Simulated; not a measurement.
Li3Sb:

```
Sb Li
1.0
     0.00000    3.27246    3.27246
     3.27246    0.00000    3.27246
     3.27246    3.27246    0.00000
Sb Li
1 3
Direct
  0.00000 0.00000 0.00000
  0.25000 0.25000 0.25000
  0.75000 0.75000 0.75000
  0.50000 0.50000 0.50000
```

The cell comes from a database or a generator and needn't be the stable form of this composition.

Base run:

| Item | Value |
| --- | --- |
| Program | unnamed code |
| Functional | r2SCAN |
| Potentials or basis | built-in PAW |
| Cutoff | 500 eV |
| Density cutoff | 2000 eV |
| k mesh | 7 × 7 × 7 |
| Occupations | fermi-dirac, width 0.05 eV |
| Spin | no spin polarisation |

Its results: band gap on the k mesh 1.20 eV, indirect (least direct gap 3.01 eV); pressure 0.0 GPa.

Task: After a change of settings the same cell gave: band gap on the k mesh 0.80 eV, indirect (least direct gap 2.27 eV); pressure -0.8 GPa. Which change was it?
A. k mesh from 7 × 7 × 7 to 8 × 8 × 8; occupations from fermi-dirac, width 0.05 eV to fixed; potential files from those of the base run to others of the same set
B. functional from r2SCAN to LDA; cutoff from 500 eV to 420 eV; density cutoff from 2000 eV to 1680 eV
C. functional from r2SCAN to PBEsol; cutoff from 500 eV to 420 eV; density cutoff from 2000 eV to 1680 eV

Result: C.

r2SCAN gives the wider gap, since meta-GGAs in the generalised Kohn-Sham scheme recover part of the derivative discontinuity.

Caveats: the k mesh misses the band edges, so the gap on the mesh is wider than the one along the path; spin-orbit coupling is left out, which moves the levels of the heavy elements; the PAW data sets come from PBE, with cores solved anew for the run's functional, which leaves a small shift of forces and pressure.

Not every run made on this cell is shown here.

Wall time of the runs with 4 atoms in the input: PBEsol band structure, 6.2 s; LDA band structure, 8.5 s; r2SCAN band structure (2 runs), 2.5 to 17 s each. They ran on 2 threads of AMD EPYC 7R13 (Zen 3) or Arm Neoverse N1. Launch command of the longest: `dft run input.yaml --threads 2 --pin off --max-ram 5632MiB --backend cpu --events-out ev --progress --plain --runs-dir out`. The times give a sense of scale, and aren't a controlled comparison. The hosts were shared, and the program was a development build.
